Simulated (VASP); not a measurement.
Runs of VASP 6.6.1 on SiO2. Symmetry: P3_121, No. 152, trigonal system. Conventional cell: a = 4.945 Å, b = 4.945 Å, c = 5.440 Å, α = 90.00°, β = 90.00°, γ = 120.00°. Around Si (site symmetry 2) lie 4 O at 1.62 Å. Around O (site symmetry 1) lie 2 Si at 1.62 Å. 

```tsv
level	potentials or basis	k mesh	cutoff (eV)	smearing	gap on the mesh (eV)	pressure (GPa)	largest force (eV/Å)
PBEsol	VASP PAW PBE potentials, release 64 (Si, O)	6 × 6 × 4	520	gaussian 0.5 eV	5.72	0.3	0.01
r2SCAN	VASP PAW PBE potentials, release 64 (Si, O)	6 × 6 × 4	520	gaussian 0.02 eV	6.49	-2.7	0.19
PBEsol	VASP PAW PBE potentials, release 64 (Si, O)	6 × 6 × 4	700	gaussian 0.02 eV	5.72	0.0	0.01
PBEsol	VASP PAW PBE potentials, release 64 (Si, O_h)	6 × 6 × 4	900	gaussian 0.02 eV	(a)	(b)	0.02
PBEsol	VASP PAW PBE potentials, release 64 (Si, O)	9 × 9 × 6	520	gaussian 0.02 eV	5.72	0.3	0.01
```

Alike in all rows: task single point; no spin polarisation; cell as given.

Q: Estimate the missing entries.

A: (a) 5.73; (b) -0.4.

Caveats: the PAW data sets were made with another functional, which shifts forces and pressure a little; the cell was measured hot, at 923 K; the cutoff is under 1.25 times the usual one of these potentials, so pressure, stress and relaxed cells hold a basis-set (Pulay) error (some runs); an odd mesh through Γ misses points on the zone boundary, where band edges often lie (some runs).

Not every run made on this cell is shown here.

Wall-clock times with 9 atoms in the input: PBEsol single point (4 runs), 1.9 to 5.3 min each; r2SCAN single point, 11 min. They ran on one MPI rank of AMD EPYC 9R14 (Zen 4). Launch command: `mpirun -np 1 vasp_std > vasp.out`. This isn't a like-for-like benchmark. The hosts were shared with other jobs, which can slow a run.
